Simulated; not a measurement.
Sensitivity of the gradients in CsBr with potassium replacing Cs to the input

Cell: a supercell of CsBr (CsCl type, Pm-3m) built from a computed structure from the Materials Project (it need not be an observed phase), with all atoms left at the host's positions.

Space group Fm-3m (No. 225); a = 17.3025 Å.

| site | Wyckoff | site symmetry | x | y | z |
| --- | --- | --- | --- | --- | --- |
| K | 4a | m-3m | 0.0000 | 0.0000 | 0.0000 |
| Cs2 | 24d | m.mm | 0.0000 | 0.2500 | 0.2500 |
| Cs5 | 8c | -43m | 0.2500 | 0.2500 | 0.2500 |
| Cs8 | 24e | 4m.m | 0.2500 | 0.5000 | 0.5000 |
| Cs12 | 4b | m-3m | 0.5000 | 0.5000 | 0.5000 |
| Br17 | 32f | .3m | 0.1250 | 0.1250 | 0.1250 |
| Br21 | 32f | .3m | 0.3750 | 0.3750 | 0.3750 |

One atom of each set is listed; the run and its k-mesh use a cell of 32 atoms with edges of 12.23, 12.23, 12.23 Å.

Reference run. Method: Kohn–Sham DFT, PBE, plane waves and PAW, scalar-relativistic, 420 eV cutoff, Γ-centred 2×2×2 k-points, Fermi–Dirac smearing 0.01 eV.

Q: The input is changed as follows: `kpoints.mp_grid.shift`: not typed → [0.5, 0.5, 0.5]; `total_charge`: not typed → 1. What happens to V_zz (10²¹ V/m²) and η?

A: 

| site | V_zz reference | η reference | V_zz changed | η changed |
| --- | --- | --- | --- | --- |
| K | 0.00 | – | -0.011 | 0.00 |
| Cs2 | 0.058 | 0.52 | -0.20 | 0.42 |
| Cs6 | 0.058 | 0.52 | -0.15 | 0.66 |
| Cs5 | 0.00 | – | -0.15 | 0.00 |
| Cs8 | -0.18 | 0.00 | -0.21 | 0.51 |
| Cs12 | 0.00 | – | -0.19 | 0.00 |
| Br17 | 1.35 | 0.00 | 0.28 | 0.00 |
| Br18 | 1.35 | 0.00 | -2.18 | 0.89 |
| Br21 | 0.027 | 0.00 | -1.09 | 0.00 |
| Br22 | 0.027 | 0.00 | -1.70 | 0.38 |

The largest change of V_zz along a kept axis is on Br21, from 0.027 to -1.09. Small gradients that grow severalfold: Br22 (0.027 to -1.70). Where |V_zz| stays above 0.1 and the axes keep their order, η moves most on Cs8, from 0.00 to 0.51. V_zz changes sign on Br21 (same axis). On Br18, Cs6, Cs2, Br22 the largest principal value lies along another axis in the second run, so the two V_zz can't be compared directly. The changed cell holds a charge of +1 on a uniform background, so it isn't the same centre. It has an odd number of electrons and no spin polarisation, so the extra carrier is shared by both spins and spread out, where a real one carries spin and can localise. The gap no longer holds the Fermi energy in the changed run, so its gradients also hang on the k-mesh and the smearing. Symmetry makes η zero on Cs8, Br18, Br22; the changed mesh lacks the crystal's symmetry, and the η that it gives there is an artefact. SCF iterations: 7 and 7. New warnings: symmetry narrowed by mesh.

On the reference run: The defect repeats with the cell of 32 atoms, so it feels its images: sites between two images don't show the values beside a lone defect, and zeros or small values of η there can come from the images' arrangement. Without spin–orbit coupling (the program notes it for Cs) the gradients can shift by some per cent, and by up to a factor of two, as the program warns. The neighbours have not yet relaxed around the defect (largest force 0.12 eV/Å), so a real crystal will differ.

Of two timed runs behind this (inputs of 32 atoms), the shorter took 26 s of wall time and the longer 39 s, on one thread of Intel Xeon 6975P-C (Granite Rapids). Launch command: `dft run input.yaml --threads 1 --pin off --max-ram 3072MiB --backend cpu --events-out ev --progress --plain --runs-dir out`. The machines were shared, and the program was a development build.
